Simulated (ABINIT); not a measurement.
A run of ABINIT 10.8.3 (patched build) is set up as follows.

run.abi

```
# Pseudopotentials
pp_dirpath "./"
pseudos "Tl.hgh, Te.hgh, Sb.hgh"

# Structure
acell 3*1.0
rprim
     4.1810190507     2.4139124745    14.6787626274
    -4.1810190507     2.4139124745    14.6787626274
     0.0000000000    -4.8278249489    14.6787626274
ntypat 3
znucl 81 52 51
natom 4
typat 1 2 2 3
xred
     0.0000000000     0.0000000000     0.0000000000
     0.7570000000     0.7570000000     0.7570000000
     0.2430000000     0.2430000000     0.2430000000
     0.5000000000     0.5000000000     0.5000000000

# Plane-wave basis
ecut 11.0

# k points
kptopt 1
ngkpt 5 5 5
nshiftk 1
shiftk 0.0 0.0 0.0

# Exchange and correlation
ixc 7

# Bands and occupations
nband 14
occopt 3
tsmear 0.00183747

# SCF cycle
nstep 100
tolvrs 1.0e-10

# Output
iomode 3
prtwf 0
prtden 0
prteig 0
prtebands 0
```

Potentials or basis: HGH LDA.

The run is started by

```console
$ abinit run.abi > log 2>&1
```

(1) Predict the largest force.

(2) Estimate the band gap on the k mesh.

## Answers

(1) 0.145 eV/Å.

(2) 0.04 eV, direct.

Caveat: spin-orbit coupling is left out, which as a rule narrows the gap of such compounds by several tenths of an eV; an odd mesh through Γ misses points on the zone boundary, where band edges often lie; HGH potentials are hard and often keep d shells in the core, so these values are rough.

The LDA single point behind this (4 atoms in its input) took 25 s on one thread of Arm Neoverse V2. The host was shared, so the time is rough.
